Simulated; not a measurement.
Input and command of a calculation (plane waves; scalar-relativistic PAW potentials unless the input names others):

```yaml
crystal:
  lattice:
    - [1.9897916649, -1.9892399129, 0.15888752]
    - [1.9897916649, 1.9892399129, 0.15888752]
    - [-0.4086991016, 0.0, 5.1160005231]
  atoms:
    - { symbol: Cu, position: [-0.00575, 0.49425, 0.00185] }
    - { symbol: Cu, position: [0.49425, -0.00575, 0.50185] }
    - { symbol: O, position: [0.4942607165, 0.4942392835, 0.25185] }
    - { symbol: O, position: [0.4942392835, 0.4942607165, 0.75185] }
basis:
  ecutwfc: 420
kpoints:
  mp_grid: { grid: [14, 14, 8] }
hamiltonian:
  XC: pbe
scf:
  occupations: { method: gaussian, width: 0.1 }
  max_iter: 100
output:
  forces: true
  eigenvalues: true
  stress: true
```

```bash
dft run input.yaml --threads 1 --pin off --max-ram 2560MiB --backend cpu --events-out ev --progress --plain --runs-dir out
```

**Question.** Will this input run?

**Answer.** The program refuses it, because of a misspelt key (the key hamiltonian.xc typed as XC). With the key spelt rightly it is accepted.

Abridged log:
```
Error: YAML parse error: error: line 16 column 3: unknown field `XC`, expected one of xc, dispersion, noncollinear_xc, pseudopotentials, hubbard, deformation_potential_offset, integrals
  --> <input>:16:3
   |
14 |   mp_grid: { grid: [14, 14, 8] }
15 | hamiltonian:
16 |   XC: pbe
   |   ^ unknown field `XC`, expected one of xc, dispersion, noncollinear_xc, pseudopotentials, hubbard, deformation_potential_offset, integrals
17 | scf:
18 |   occupations: { method: gaussian, width: 0.1 }
   |
```